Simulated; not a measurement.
# AlGa₃N₄: an alloy series on one sublattice

AlGa₃N₄, P-43m, a = 4.468 Å. The structure is a Materials Project entry; whether it is the stable form wasn't checked. The program: PBEsol, PAW, 420 eV, Γ-centred 8×8×8 mesh on 16 atoms, Gaussian smearing 0.01 eV; no spin polarisation. In replaces Ga on a share x of its sites in ordered cells of 16 atoms, relaxed within their symmetry; both ends keep this structure, and each row is the lowest of the orders tried at that x (1 to 2). The mixing energy is per mixed site over the two ends. The end at x = 1, AlIn₃N₄, was made by replacing every Ga; whether it exists in this structure wasn't checked, and against its stable phases the mixing energies would lie higher.

| x | mixing energy (meV/site) | V (Å³/atom) |
| --- | --- | --- |
| 0.000 | 0.0 | 11.147 |
| 0.167 | ? | ? |
| 0.500 | 107.6 | 12.567 |
| 0.667 | 111.1 | 13.077 |
| 0.833 | 63.0 | 13.560 |
| 1.000 | 0.0 | 14.056 |

Task: Fit the regular-solution form ΔH = Ω x(1 − x), and V = the straight line between the end volumes + b x(1 − x), to the other rows and predict the missing row.

Result: With w = x(1 − x): x = 0.500, w = 0.2500, ΔH/w = 430, excess volume -0.034; x = 0.667, w = 0.2221, ΔH/w = 500, excess volume -0.010; x = 0.833, w = 0.1391, ΔH/w = 453, excess volume -0.010. Least squares through zero (Σ w·y / Σ w²) gives Ω = 460.0 meV and b = -0.09400 Å³. At face value a random solution would unmix below Ω/2k_B = 2700 K. The orders tried at one x differ by up to 33 meV/site, and taking the lowest tends to put Ω under a random alloy's. At x = 0.167, w = 0.1391: ΔH = 64.0 meV/site and V = 11.620 Å³/atom (computed 11.623). The run gave 72.8 meV/site, so the fit is 8.8 meV/site too low, within twice the rms miss on the fitted rows (6.7 meV/site): the form describes this series only roughly.

The computed energies at x = 0.167 and 0.833 differ by 9.8 meV/site, though both cells hold the same order with the two species exchanged: a skew, which a form symmetric in x can't hold.

Cost: 7 runs of about 61 core-minutes in all, on Oxide Virtual Turin-like Processor (Zen 5) (shared hosts).